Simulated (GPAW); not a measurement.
The system is BaTiO3.

```
CELL_PARAMETERS angstrom
3.99980 0.00000 0.00000
0.00000 3.99980 0.00000
0.00000 0.00000 4.01800
ATOMIC_POSITIONS crystal
Ba 0.00000 0.00000 0.00000
Ti 0.50000 0.50000 0.49000
O 0.00000 0.50000 0.51700
O 0.50000 0.00000 0.51700
O 0.50000 0.50000 0.01900
```

| Item | Value |
| --- | --- |
| Program | GPAW 26.7.0 |
| Task | relaxation of cell and atoms |
| Functional | BP86 |
| Dispersion | D3 |
| Potentials or basis | PAW data sets generated in the run's folder for this functional |
| Cutoff | 800 eV |
| Basis | pw |
| k mesh | 4 × 4 × 4 |
| Occupations | fermi-dirac, width 0.05 eV |
| Spin | no spin polarisation |

At the start: pressure -0.9 GPa; volume 12.86 Å³/atom.

Question: Where does the relaxation end?

Answer: Over 12 steps the energy falls by 2.6 meV/atom and the volume is 12.90 Å³/atom (+0.4 %); space group P4mm (No. 99, to 0.05 Å).

Step by step:
```csv
step,energy change (eV),largest force (eV/Å),pressure (GPa),volume (Å³)
1,0.0000,0.2915,-0.85,64.28
2,-0.0019,0.2389,-0.66,64.24
3,-0.0057,0.0808,0.48,64.06
4,-0.0063,0.0315,0.28,64.10
5,-0.0070,0.0458,0.14,64.14
6,-0.0093,0.1272,-0.12,64.26
7,-0.0112,0.1454,-0.11,64.36
8,-0.0123,0.0842,0.11,64.41
9,-0.0126,0.0619,0.20,64.43
10,-0.0129,0.0465,0.23,64.45
11,-0.0131,0.0174,0.17,64.48
12,-0.0132,0.0093,0.09,64.51
```

Final structure:
```cif
data_structure
_symmetry_space_group_name_H-M 'P 1'
_symmetry_Int_Tables_number 1
_cell_length_a 3.9741
_cell_length_b 3.9741
_cell_length_c 4.0845
_cell_angle_alpha 90.000
_cell_angle_beta 90.000
_cell_angle_gamma 90.000
_cell_volume 64.51
loop_
_atom_site_label
_atom_site_type_symbol
_atom_site_fract_x
_atom_site_fract_y
_atom_site_fract_z
_atom_site_occupancy
Ba1 Ba 0.00000 0.00000 0.99717 1
Ti1 Ti 0.50000 0.50000 0.48017 1
O1 O 0.00000 0.50000 0.51808 1
O2 O 0.50000 0.00000 0.51808 1
O3 O 0.50000 0.50000 0.02963 1
```

Caveat: the k mesh is coarse; the real-space grid changes only in steps as the cell moves.

The BP86+D3 cell relaxation behind this (5 atoms in its input) took 12 min on one thread of Arm Neoverse N1. The host was shared with other jobs.
